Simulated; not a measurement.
# TiPbO3 (P4mm): local probes and further properties, part 2 of 3

Aim: for TiPbO3 (P4mm) in the cell below, make these runs: field gradients and densities at the nuclei; the cell as listed in the source, atoms relaxed; band edges over the zone; levels beside the band edges.

DFT PBE, scalar-relativistic, plane waves, PAW.

### Step 3. The cell as listed in the source

Input file input.yaml:

```yaml
crystal:
  lattice:
    - [3.8992, 0.0, 0.0]
    - [0.0, 3.8992, 0.0]
    - [0.0, 0.0, 4.1499]
  atoms:
    - { symbol: Ti, position: [0.5, 0.5, 0.5163355019] }
    - { symbol: Pb, position: [0.0, 0.0, -0.0426444057] }
    - { symbol: O, position: [0.5, 0.5, 0.1524664169] }
    - { symbol: O, position: [0.5, 0.0, 0.6275212435] }
    - { symbol: O, position: [0.0, 0.5, 0.6275212435] }
basis:
  ecutwfc: 420
  ecutrho_ratio: 4
kpoints:
  mp_grid: { grid: [6, 6, 6] }
hamiltonian:
  xc: pbe
scf:
  occupations: { method: gaussian, width: 0.05 }
output:
  forces: true
  stress: true
  eigenvalues: true
  populations: true
  efg:
    contact_densities: true
    quadrupole_moments_barn: { O: -0.02558, Ti: 0.247 }
relax:
  f_tol: 0.01
  max_steps: 40
```

The run is started by

```bash
dft run input.yaml --threads 2 --pin off --max-ram 5120MiB --backend cpu --events-out ev --progress --plain --runs-dir out
```

What it wrote:

```text
Warning: output.stress: scf.convergence.dr2_threshold = 1e-7 eV (the SCF's general default) is looser than the 5e-10 eV advised for a printed stress (1e-10 eV for each atom of the cell: 5). What an SCF threshold leaves in a stress goes as its square root, and in the free energy as the threshold itself, and one threshold admits the most on a small cell: of the crystals measured, under no hybrid functional and no lock of the moments, on runs that ended without the residual-converged pass, on stresses that held no estimate of that error, the worst erred by over 100 MPa in a component at 1e-7 eV an atom and by under 5 at 1e-10. Every solve of this run answers to scf.convergence.dr2_threshold, and the tensor of one is reported: a single SCF on the reported geometry and on this run's grids (its basis.xc_grid and basis.ecutrho_ratio typed), with scf.convergence.dr2_threshold at 5e-10 eV or tighter, prints it and tightens no other solve. Else set scf.convergence.dr2_threshold to 5e-10 eV or tighter. The threshold is an SCF's pass mark: one that does not reach it within its budget of iterations ends unconverged, or closes short of it on a stop that the run arms, and scf.convergence.dr2_threshold's page says what that costs each kind of run
Warning: RAYON_NUM_THREADS=2 ignored (pool sized by the plan → 2); use --threads N
Pb: output.efg is read without spin–orbit coupling, which moves field gradients at and beside such atoms by some per cent and up to a factor of two; PAW files take it under magnetization.noncollinear and magnetization.spin_orbit
Engine: dft, x86_64-unknown-linux-gnu
Pseudopotentials: kind: paw
Pseudopotential: Ti, paw, valence charge 12, recommended cutoff 420 eV (normal), Ti.paw
Pseudopotential: Pb, paw, valence charge 14, recommended cutoff 420 eV (normal), Pb.paw
Pseudopotential: O, paw, valence charge 6, recommended cutoff 420 eV (normal), O.paw
Functional definition: PBE
  parameter kappa = 0.804
  parameter beta = 0.06672455060314922
  exchange = pbe_x(kappa = kappa, mu = beta*pi^2/3)
  correlation = pbe_c(beta = beta)
Crystal: 5 atoms, lattice volume = 63.094 Å³
Basis set: ecut = 420 eV, 1261 PW (Γ), exchange–correlation on 54×54×60 points (8 copies of the dense FFT grid, shifted against one another)
Bands: 27, of which v1, the nominal top of the filled ones, is band 22 counted from 1 (21 counted from 0)
Symmetry: 8 space group operations
Space group: P4mm (ITA 99), of the structure as read, at distance tolerance 4.0e-5 Å
k-points: 40 of 216 (time reversal used)
Non-local potential: Ti, projectors of the file, l = 0: 3, l = 1: 2, l = 2: 3, l = 3: 1
Non-local potential: Pb, projectors of the file, l = 0: 2, l = 1: 2, l = 2: 2, l = 3: 2
Non-local potential: O, projectors of the file, l = 0: 2, l = 1: 2, l = 2: 1
PAW form: soft (Blöchl's): semilocal exchange-correlation on the pseudo side does not see the compensation charge
PAW one-centre angular grid: Ti, 590 points (default); XC on 64 Gauss nodes
PAW one-centre angular grid: Pb, 590 points (default); XC on 64 Gauss nodes
PAW one-centre angular grid: O, 110 points (default); XC on 64 Gauss nodes
Initial density: superposition of atomic densities (neutral atoms: chi_scale 0, normalization atom), corrected by the library's trained network
Initial wavefunctions: pseudopotential atomic-orbital guess
Functional: x = pbe(κ = 0.804, μ = 0.2195149727645171), c = pbe(β = 0.06672455060314922)
SCF iter   1: F=—  HF=-16111.355129 eV  |F-HF|=—  |Δ(HF+E_count)|=         —  Δρ=4.40e-3  dr2=1.17e-2  ethr=1.77e-3  ⟨swp⟩=6.3  Hψ=5123  notcnv=0
preconditioner: auto → Resta (q_TF=auto, 2.569 Å⁻¹)  ε∞=5.3  [insulator: Δε(μ)=2.451 eV  Ē_g=13.589 eV  σ=0.050 eV  W_gap=1.00  n_scr=18 (ndim 8)  ℏωp=28.0 eV  f_vac=0.001  D(μ)=0.00/eV (n_scr^D=0)  ε∞_Penn≈5.3]
SCF iter   2: F=—  HF=-16111.353217 eV  |F-HF|=—  |Δ(HF+E_count)|=   1.91e-3  Δρ=2.21e-3  dr2=3.39e-3  ethr=2.66e-5  ⟨swp⟩=2.0  Hψ=1559  notcnv=0  defer=13
SCF iter   3: F=—  HF=-16111.352700 eV  |F-HF|=—  |Δ(HF+E_count)|=   5.17e-4  Δρ=5.17e-4  dr2=2.82e-4  ethr=7.70e-6  ⟨swp⟩=2.0  Hψ=1395  notcnv=0  defer=15
SCF iter   4: F=—  HF=-16111.352681 eV  |F-HF|=—  |Δ(HF+E_count)|=   1.89e-5  Δρ=1.55e-4  dr2=1.69e-5  ethr=6.40e-7  ⟨swp⟩=2.0  Hψ=1424  notcnv=0  defer=15
iter 5 did not close the SCF: its close was put off for the readings that it lacked (scf_convergence_deferred on its scf_iter line)
SCF iter   5: F=-16111.352684 eV  HF=-16111.352684 eV  |F-HF|=3.89e-8  |Δ(HF+E_count)|=   2.78e-6  Δρ=4.73e-5  dr2=1.27e-6  ethr=3.83e-8  ⟨swp⟩=2.0  Hψ=1469  notcnv=0  defer=18
SCF iter   6: F=-16111.352684 eV  HF=-16111.352684 eV  |F-HF|=3.01e-9  |Δ(HF+E_count)|=   4.01e-7  Δρ=1.61e-5  dr2=1.69e-7  ethr=2.90e-9  ⟨swp⟩=7.2  Hψ=5275  notcnv=0
SCF 1 converged in 6 iterations: F = -16111.352684 eV  dr2 = 1.69e-7
relax step   1: F+E_penalty+E_count = -16111.35268407 eV  Δ(F+E_penalty+E_count) = +0.000e0 eV  max|allowed force component| = 1.026e1 eV/Å  Δτ_max = 0.0000 Å  (6 SCF iters, dr2 threshold 2.50e-6 eV, accepted)
Initial density: handed on by an earlier stage of this run
Initial wavefunctions: those handed on with the density
iter 1 solved again at ethr=3.68e-4 eV; its pass at ethr=3.10e-3 eV (dr2=1.62e-1 eV) is discarded
SCF iter   1: F=—  HF=-16112.077778 eV  |F-HF|=—  |Δ(HF+E_count)|=         —  Δρ=1.54e-2  dr2=1.59e-1  ethr=3.68e-4  ⟨swp⟩=1.2  Hψ=4822  notcnv=0  defer=38
preconditioner: auto → Resta (q_TF=auto, 2.569 Å⁻¹)  ε∞=5.4  [insulator: Δε(μ)=2.449 eV  Ē_g=13.297 eV  σ=0.050 eV  W_gap=1.00  n_scr=18 (ndim 8)  ℏωp=28.0 eV  f_vac=0.000  D(μ)=0.00/eV (n_scr^D=0)  ε∞_Penn≈5.4]
SCF iter   2: F=—  HF=-16112.053236 eV  |F-HF|=—  |Δ(HF+E_count)|=   2.45e-2  Δρ=7.02e-3  dr2=3.54e-2  ethr=3.62e-4  ⟨swp⟩=2.2  Hψ=1415  notcnv=0  defer=38
SCF iter   3: F=—  HF=-16112.046310 eV  |F-HF|=—  |Δ(HF+E_count)|=   6.93e-3  Δρ=1.17e-3  dr2=9.18e-4  ethr=8.04e-5  ⟨swp⟩=2.1  Hψ=1563  notcnv=0  defer=38
SCF iter   4: F=—  HF=-16112.046292 eV  |F-HF|=—  |Δ(HF+E_count)|=   1.80e-5  Δρ=3.25e-4  dr2=5.20e-5  ethr=2.09e-6  ⟨swp⟩=2.7  Hψ=1866  notcnv=0  defer=38
iter 5 did not close the SCF: its close was put off for the readings that it lacked (scf_convergence_deferred on its scf_iter line)
SCF iter   5: F=-16112.046316 eV  HF=-16112.046315 eV  |F-HF|=1.18e-6  |Δ(HF+E_count)|=   2.27e-5  Δρ=7.35e-5  dr2=3.26e-6  ethr=1.18e-7  ⟨swp⟩=2.2  Hψ=1545  notcnv=0  defer=38
SCF iter   6: F=-16112.046316 eV  HF=-16112.046316 eV  |F-HF|=7.58e-8  |Δ(HF+E_count)|=   1.78e-6  Δρ=1.91e-5  dr2=2.88e-7  ethr=7.40e-9  ⟨swp⟩=8.0  Hψ=4732  notcnv=0
SCF 2 converged in 6 iterations: F = -16112.046316 eV  dr2 = 2.88e-7
relax step   2: F+E_penalty+E_count = -16112.04631643 eV  Δ(F+E_penalty+E_count) = -6.936e-1 eV  max|allowed force component| = 5.634e0 eV/Å  Δτ_max = 0.1047 Å  (6 SCF iters, dr2 threshold 1.00e-4 eV, accepted)
SCF iter   1: F=—  HF=-16112.415241 eV  |F-HF|=—  |Δ(HF+E_count)|=         —  Δρ=1.41e-2  dr2=1.22e-1  ethr=1.20e-3  ⟨swp⟩=4.0  Hψ=3250  notcnv=0  defer=34
preconditioner: auto → Resta (q_TF=auto, 2.569 Å⁻¹)  ε∞=5.6  [insulator: Δε(μ)=2.026 eV  Ē_g=13.026 eV  σ=0.050 eV  W_gap=1.00  n_scr=18 (ndim 8)  ℏωp=28.0 eV  f_vac=0.000  D(μ)=0.00/eV (n_scr^D=0)  ε∞_Penn≈5.6]
SCF iter   2: F=—  HF=-16112.392901 eV  |F-HF|=—  |Δ(HF+E_count)|=   2.23e-2  Δρ=6.60e-3  dr2=2.96e-2  ethr=2.78e-4  ⟨swp⟩=2.0  Hψ=1561  notcnv=0  defer=40
SCF iter   3: F=—  HF=-16112.386587 eV  |F-HF|=—  |Δ(HF+E_count)|=   6.31e-3  Δρ=7.69e-4  dr2=3.68e-4  ethr=6.72e-5  ⟨swp⟩=2.2  Hψ=1686  notcnv=0  defer=40
SCF iter   4: F=—  HF=-16112.386605 eV  |F-HF|=—  |Δ(HF+E_count)|=   1.74e-5  Δρ=2.43e-4  dr2=4.08e-5  ethr=8.37e-7  ⟨swp⟩=2.1  Hψ=1699  notcnv=0  defer=40
iter 5 did not close the SCF: its close was put off for the readings that it lacked (scf_convergence_deferred on its scf_iter line)
SCF iter   5: F=-16112.386608 eV  HF=-16112.386609 eV  |F-HF|=8.28e-7  |Δ(HF+E_count)|=   4.49e-6  Δρ=7.33e-5  dr2=4.33e-6  ethr=9.27e-8  ⟨swp⟩=2.0  Hψ=1392  notcnv=0  defer=40
SCF iter   6: F=-16112.386609 eV  HF=-16112.386609 eV  |F-HF|=2.51e-8  |Δ(HF+E_count)|=   2.54e-7  Δρ=1.90e-5  dr2=3.05e-7  ethr=9.83e-9  ⟨swp⟩=8.1  Hψ=4742  notcnv=0
SCF 3 converged in 6 iterations: F = -16112.386609 eV  dr2 = 3.05e-7
relax step   3: F+E_penalty+E_count = -16112.38660923 eV  Δ(F+E_penalty+E_count) = -3.403e-1 eV  max|allowed force component| = 1.110e0 eV/Å  Δτ_max = 0.0683 Å  (6 SCF iters, dr2 threshold 1.00e-4 eV, accepted)
iter 1 solved again at ethr=5.21e-5 eV; its pass at ethr=3.10e-3 eV (dr2=2.29e-2 eV) is discarded
SCF iter   1: F=—  HF=-16112.450323 eV  |F-HF|=—  |Δ(HF+E_count)|=         —  Δρ=6.44e-3  dr2=2.27e-2  ethr=5.21e-5  ⟨swp⟩=1.4  Hψ=4237  notcnv=0  defer=39
preconditioner: auto → Resta (q_TF=auto, 2.569 Å⁻¹)  ε∞=5.8  [insulator: Δε(μ)=1.843 eV  Ē_g=12.739 eV  σ=0.050 eV  W_gap=1.00  n_scr=18 (ndim 8)  ℏωp=28.0 eV  f_vac=0.000  D(μ)=0.00/eV (n_scr^D=0)  ε∞_Penn≈5.8]
SCF iter   2: F=—  HF=-16112.446643 eV  |F-HF|=—  |Δ(HF+E_count)|=   3.68e-3  Δρ=3.40e-3  dr2=6.67e-3  ethr=5.17e-5  ⟨swp⟩=2.0  Hψ=1241  notcnv=0  defer=39
SCF iter   3: F=—  HF=-16112.445269 eV  |F-HF|=—  |Δ(HF+E_count)|=   1.37e-3  Δρ=5.31e-4  dr2=1.91e-4  ethr=1.52e-5  ⟨swp⟩=2.1  Hψ=1671  notcnv=0  defer=39
SCF iter   4: F=—  HF=-16112.445291 eV  |F-HF|=—  |Δ(HF+E_count)|=   2.13e-5  Δρ=1.68e-4  dr2=1.95e-5  ethr=4.33e-7  ⟨swp⟩=2.7  Hψ=1859  notcnv=0  defer=39
iter 5 did not close the SCF: its close was put off for the readings that it lacked (scf_convergence_deferred on its scf_iter line)
SCF iter   5: F=-16112.445293 eV  HF=-16112.445293 eV  |F-HF|=4.68e-8  |Δ(HF+E_count)|=   2.10e-6  Δρ=4.30e-5  dr2=1.13e-6  ethr=4.44e-8  ⟨swp⟩=2.0  Hψ=1619  notcnv=0  defer=39
SCF iter   6: F=-16112.445293 eV  HF=-16112.445293 eV  |F-HF|=2.08e-8  |Δ(HF+E_count)|=   2.48e-7  Δρ=1.48e-5  dr2=1.60e-7  ethr=2.57e-9  ⟨swp⟩=8.0  Hψ=4732  notcnv=0
SCF 4 converged in 6 iterations: F = -16112.445293 eV  dr2 = 1.60e-7
relax step   4: F+E_penalty+E_count = -16112.44529296 eV  Δ(F+E_penalty+E_count) = -5.868e-2 eV  max|allowed force component| = 4.672e-1 eV/Å  Δτ_max = 0.0892 Å  (6 SCF iters, dr2 threshold 7.70e-5 eV, accepted)
SCF iter   1: F=—  HF=-16112.452219 eV  |F-HF|=—  |Δ(HF+E_count)|=         —  Δρ=3.30e-3  dr2=4.45e-3  ethr=4.77e-5  ⟨swp⟩=3.5  Hψ=2987  notcnv=0  defer=40
preconditioner: auto → Resta (q_TF=auto, 2.569 Å⁻¹)  ε∞=5.9  [insulator: Δε(μ)=1.762 eV  Ē_g=12.697 eV  σ=0.050 eV  W_gap=1.00  n_scr=18 (ndim 8)  ℏωp=28.0 eV  f_vac=0.000  D(μ)=0.00/eV (n_scr^D=0)  ε∞_Penn≈5.9]
SCF iter   2: F=—  HF=-16112.451347 eV  |F-HF|=—  |Δ(HF+E_count)|=   8.72e-4  Δρ=1.58e-3  dr2=9.95e-4  ethr=1.01e-5  ⟨swp⟩=1.1  Hψ=1405  notcnv=0  defer=40
SCF iter   3: F=—  HF=-16112.451152 eV  |F-HF|=—  |Δ(HF+E_count)|=   1.95e-4  Δρ=2.09e-4  dr2=1.79e-5  ethr=2.26e-6  ⟨swp⟩=2.0  Hψ=1561  notcnv=0  defer=40
iter 4 did not close the SCF: its close was put off for the readings that it lacked (scf_convergence_deferred on its scf_iter line)
SCF iter   4: F=-16112.451155 eV  HF=-16112.451155 eV  |F-HF|=1.11e-7  |Δ(HF+E_count)|=   2.74e-6  Δρ=5.80e-5  dr2=2.06e-6  ethr=4.06e-8  ⟨swp⟩=2.0  Hψ=1681  notcnv=0  defer=40
iter 5 did not close the SCF: its close was put off for the readings that it lacked (scf_convergence_deferred on its scf_iter line)
SCF iter   5: F=-16112.451155 eV  HF=-16112.451155 eV  |F-HF|=4.05e-8  |Δ(HF+E_count)|=   4.20e-7  Δρ=1.28e-5  dr2=1.34e-7  ethr=4.69e-9  ⟨swp⟩=2.0  Hψ=1401  notcnv=0  defer=40
SCF iter   6: F=-16112.451155 eV  HF=-16112.451155 eV  |F-HF|=3.35e-9  |Δ(HF+E_count)|=   5.02e-9  Δρ=3.39e-6  dr2=7.89e-9  ethr=3.03e-10  ⟨swp⟩=6.7  Hψ=3671  notcnv=0
SCF 5 converged in 6 iterations: F = -16112.451155 eV  dr2 = 7.89e-9
relax step   5: F+E_penalty+E_count = -16112.45115508 eV  Δ(F+E_penalty+E_count) = -5.862e-3 eV  max|allowed force component| = 8.161e-2 eV/Å  Δτ_max = 0.0248 Å  (6 SCF iters, dr2 threshold 1.36e-5 eV, accepted)
SCF iter   1: F=—  HF=-16112.451398 eV  |F-HF|=—  |Δ(HF+E_count)|=         —  Δρ=4.78e-4  dr2=1.00e-4  ethr=2.22e-6  ⟨swp⟩=2.0  Hψ=2697  notcnv=0  defer=30
preconditioner: auto → Resta (q_TF=auto, 2.569 Å⁻¹)  ε∞=5.9  [insulator: Δε(μ)=1.753 eV  Ē_g=12.679 eV  σ=0.050 eV  W_gap=1.00  n_scr=18 (ndim 8)  ℏωp=28.0 eV  f_vac=0.000  D(μ)=0.00/eV (n_scr^D=0)  ε∞_Penn≈5.9]
SCF iter   2: F=—  HF=-16112.451348 eV  |F-HF|=—  |Δ(HF+E_count)|=   4.96e-5  Δρ=2.32e-4  dr2=2.52e-5  ethr=2.28e-7  ⟨swp⟩=1.1  Hψ=1444  notcnv=0  defer=30
SCF iter   3: F=—  HF=-16112.451343 eV  |F-HF|=—  |Δ(HF+E_count)|=   5.03e-6  Δρ=2.87e-5  dr2=5.84e-7  ethr=5.72e-8  ⟨swp⟩=2.0  Hψ=1514  notcnv=0  defer=30
iter 4 did not close the SCF: its close was put off for the readings that it lacked (scf_convergence_deferred on its scf_iter line)
SCF iter   4: F=-16112.451343 eV  HF=-16112.451343 eV  |F-HF|=3.36e-8  |Δ(HF+E_count)|=   5.17e-8  Δρ=9.31e-6  dr2=9.75e-8  ethr=1.33e-9  ⟨swp⟩=2.2  Hψ=1563  notcnv=0  defer=30
iter 5 did not close the SCF: its close was put off for the readings that it lacked (scf_convergence_deferred on its scf_iter line)
SCF iter   5: F=-16112.451343 eV  HF=-16112.451343 eV  |F-HF|=6.46e-10  |Δ(HF+E_count)|=   7.49e-9  Δρ=2.56e-6  dr2=5.91e-9  ethr=2.22e-10  ⟨swp⟩=2.0  Hψ=1446  notcnv=0  defer=30
SCF iter   6: F=-16112.451343 eV  HF=-16112.451343 eV  |F-HF|=1.00e-10  |Δ(HF+E_count)|=  7.31e-10  Δρ=9.10e-7  dr2=6.03e-10  ethr=1.34e-11  ⟨swp⟩=5.2  Hψ=3554  notcnv=0
SCF 6 converged in 6 iterations: F = -16112.451343 eV  dr2 = 6.03e-10
relax step   6: F+E_penalty+E_count = -16112.45134334 eV  Δ(F+E_penalty+E_count) = -1.883e-4 eV  max|allowed force component| = 2.019e-3 eV/Å  Δτ_max = 0.0036 Å  (6 SCF iters, dr2 threshold 4.16e-7 eV, accepted)
iter 1 solved again at ethr=1.37e-10 eV; its pass at ethr=3.10e-3 eV (dr2=6.02e-8 eV) is discarded
SCF iter   1: F=—  HF=-16112.451378 eV  |F-HF|=—  |Δ(HF+E_count)|=         —  Δρ=1.41e-5  dr2=5.68e-8  ethr=1.37e-10  ⟨swp⟩=2.0  Hψ=3805  notcnv=0
preconditioner: auto → Resta (q_TF=auto, 2.569 Å⁻¹)  ε∞=5.9  [insulator: Δε(μ)=1.757 eV  Ē_g=12.683 eV  σ=0.050 eV  W_gap=1.00  n_scr=18 (ndim 8)  ℏωp=28.0 eV  f_vac=0.000  D(μ)=0.00/eV (n_scr^D=0)  ε∞_Penn≈5.9]
iter 2 did not close the SCF: its close was put off for the readings that it lacked (scf_convergence_deferred on its scf_iter line)
SCF iter   2: F=-16112.451343 eV  HF=-16112.451343 eV  |F-HF|=2.34e-9  |Δ(HF+E_count)|=   3.46e-5  Δρ=6.67e-6  dr2=1.31e-8  ethr=1.29e-10  ⟨swp⟩=3.0  Hψ=2094  notcnv=0
iter 3 did not close the SCF: its close was put off for the readings that it lacked (scf_convergence_deferred on its scf_iter line)
SCF iter   3: F=-16112.451343 eV  HF=-16112.451343 eV  |F-HF|=6.51e-10  |Δ(HF+E_count)|=   1.72e-9  Δρ=4.51e-6  dr2=5.85e-9  ethr=2.97e-11  ⟨swp⟩=1.0  Hψ=1040  notcnv=0
iter 4 did not close the SCF: its close was put off for the readings that it lacked (scf_convergence_deferred on its scf_iter line)
SCF iter   4: F=-16112.451343 eV  HF=-16112.451343 eV  |F-HF|=1.60e-10  |Δ(HF+E_count)|=   1.43e-9  Δρ=1.91e-6  dr2=1.14e-9  ethr=1.33e-11  ⟨swp⟩=1.2  Hψ=1049  notcnv=0
iter 5 did not close the SCF: its close was put off for the readings that it lacked (scf_convergence_deferred on its scf_iter line)
SCF iter   5: F=-16112.451343 eV  HF=-16112.451343 eV  |F-HF|=7.28e-12  |Δ(HF+E_count)|=  2.98e-10  Δρ=4.23e-7  dr2=5.86e-11  ethr=2.59e-12  ⟨swp⟩=2.1  Hψ=1261  notcnv=0
SCF iter   6: F=-16112.451343 eV  HF=-16112.451343 eV  |F-HF|=7.28e-12  |Δ(HF+E_count)|=  1.46e-11  Δρ=4.76e-8  dr2=5.18e-13  ethr=1.00e-12  ⟨swp⟩=1.1  Hψ=2291  notcnv=0
SCF 7 converged in 6 iterations: F = -16112.451343 eV  dr2 = 5.18e-13
relax step   7: F+E_penalty+E_count = -16112.45134334 eV  Δ(F+E_penalty+E_count) = -2.183e-10 eV  max|allowed force component| = 2.021e-3 eV/Å  Δτ_max = 0.0000 Å  (6 SCF iters, accepted)
SCF converged after 6 iterations
Free energy (F): -16112.451343 eV
Harris-Foulkes:  -16112.451343 eV  (|F-HF|=7.28e-12)
Internal energy: -16112.451343 eV  (E = F + TS)
E sigma→0 (E₀):  -16112.451343 eV
Fermi energy:    11.295830 eV
--- Per-component energies (eV) ---
  E_band       = -173.976842
  E_kinetic    = 1086.162360
  E_local      = -2675.890262  (includes V_loc(G=0)·N_el)
  E_nonlocal   = 497.326327
  E_hartree    = 1030.954711
  E_xc         = -542.811602
  E_vxc        = -540.821435  (∫ρ·V_xc dr)
  E_paw        = -11921.309782  (= ΣΔE_a)
  E_vpaw       = -602.670750  (= ΣTr[D̂ρ^β])
  E_aug_tail   = 0.007504  (compensation charges beyond the density's cutoff)
  E_ewald      = -3586.890599
  E_smearing   = -0.000000  (= −TS)
  E_closure    = 0.000000  (closes the sum)
  Σ components = -16112.451343   (vs F -16112.451343, Δ=0.00e0)
--- Forces (eV/Å), atoms counted from 1 ---
  atom   1  Ti     0.00000000     0.00000000     0.00104954
  atom   2  Pb    -0.00000000     0.00000000    -0.00202015
  atom   3  O     -0.00000000     0.00000000    -0.00201919
  atom   4  O     -0.00000000     0.00000000     0.00149752
  atom   5  O      0.00000000     0.00000000     0.00149752
  max |Σ_I F_I| component: 5.25e-6 eV/Å
--- Stress (GPa, compression-positive) ---
        4.194036       0.000000       0.000000
        0.000000       4.194036       0.000000
        0.000000       0.000000       4.631725
  P = ⅓ Tr σ = 4.3399 GPa (43.399 kbar)
--- PAW observables at the nuclei: V_zz in 10²¹ V/m², potentials from the cell's mean, atoms counted from 1 ---
  atom   1  Ti V_zz =    +1.637658   η = 0.0000   by run symmetry: allowed   C_q = +9.7808 MHz
            electrostatic potential = -2530.557619 V   contact ρ = 56792.302152 e/Å³
  atom   2  Pb V_zz =    -3.757035   η = 0.0000   by run symmetry: allowed
            electrostatic potential = -17480.826478 V   contact ρ = 16532831.102667 e/Å³
  atom   3  O  V_zz =    -0.660899   η = 0.0000   by run symmetry: allowed   C_q = +0.4088 MHz
            electrostatic potential = -627.923517 V   contact ρ = 2159.118971 e/Å³
  atom   4  O  V_zz =    +1.297066   η = 0.5671   by run symmetry: allowed   C_q = -0.8023 MHz
            electrostatic potential = -627.973323 V   contact ρ = 2158.031375 e/Å³
  atom   5  O  V_zz =    +1.297066   η = 0.5671   by run symmetry: allowed   C_q = -0.8023 MHz
            electrostatic potential = -627.973323 V   contact ρ = 2158.031375 e/Å³
--- Band table (eV; the first three rows and the last of 40) ---
  k-point 0: bands = ["-46.3386", "-22.6959", "-22.5823", "-22.5823", "-7.6789", "-6.6472", "-6.4644", "-5.1215", "-5.1215", "-5.0911", "-5.0107", "-4.9117", "4.3142", "6.4868", "6.4868", "6.8495", "8.1849", "8.1849", "8.5675", "8.6590", "9.0663", "9.0663", "12.1765", "13.2001", "13.2001", "14.5848", "14.8647"]
  k-point 1: bands = ["-46.3385", "-22.7043", "-22.5820", "-22.5820", "-7.5940", "-6.6241", "-6.4437", "-5.1277", "-5.1277", "-5.0906", "-5.0073", "-4.9401", "3.9052", "6.5064", "6.5064", "7.0878", "8.0921", "8.0921", "8.5293", "8.5720", "9.1137", "9.1137", "12.1761", "13.4036", "13.4036", "14.5877", "15.3473"]
  k-point 2: bands = ["-46.3382", "-22.7208", "-22.5814", "-22.5814", "-7.4134", "-6.5755", "-6.4077", "-5.1401", "-5.1401", "-5.0896", "-5.0012", "-4.9992", "3.3271", "6.5338", "6.5338", "6.6990", "7.9575", "7.9575", "8.4553", "9.1838", "9.1838", "9.3395", "12.1754", "13.8154", "13.8154", "14.1028", "14.5929"]
  k-point 39: bands = ["-46.3354", "-22.7219", "-22.6450", "-22.6450", "-6.5707", "-6.5707", "-6.4418", "-5.0660", "-5.0495", "-4.7927", "-4.7125", "-4.7125", "3.6110", "5.2063", "5.2063", "5.4857", "6.1495", "6.1616", "6.4167", "9.6879", "9.6879", "9.9081", "13.8421", "13.8421", "14.1458", "16.9952", "17.0441"]
--- Relaxed structure (7 steps of the walk, 7 accepted, 0 SCFs on fresh bases) ---
  F+E_penalty+E_count = -16112.45134334 eV   max|allowed force component| = 2.021e-3 eV/Å
  atoms:
    - { symbol: Ti, position: [0.5, 0.5, 0.5380764778664944] }
    - { symbol: Pb, position: [-6.174118871778953e-36, 0.0, 0.005041625431447717] }
    - { symbol: O, position: [0.5, 0.5, 0.1090996729733172] }
    - { symbol: O, position: [0.5, 0.0, 0.6144911119143702] }
    - { symbol: O, position: [2.469647548711576e-35, 0.5, 0.6144911119143702] }
--- Löwdin populations: 5 sites ---
  site symbol       q [e]
     0     Ti     10.7095
     1     Pb     13.0420
     2      O      6.6545
     3      O      6.7170
     4      O      6.7170
  spilling = 0.003634 (of n_electrons = 44.000000)
```

Wall time 26 s (2 threads of AMD EPYC 7R43 (Zen 3), shared host); peak memory 0.55 GiB.

Relaxation path:

```
step  energy from step 1 (meV/atom)  largest force component (eV/Å)
   1                            0.0                          10.259
   2                         -138.7                           5.634
   3                         -206.8                           1.110
   4                         -218.5                           0.467
   5                         -219.7                           0.082
   6                         -219.7                           0.002
   7                         -219.7                           0.002
```

Step 1 is the start.

In short: volume 12.619 Å³/atom, pressure 4.34 GPa, mesh gap 1.76 eV.

```
site  Vzz (10²¹ V/m²)     η  isotope  CQ (MHz)
 Ti1            1.638  0.00     49Ti      9.78
 Pb2           -3.757  0.00        -         -
  O3           -0.661  0.00      17O      0.41
  O4            1.297  0.57      17O     -0.80
  O5            1.297  0.57      17O     -0.80
```

(Part 2 of 3 ends here.)
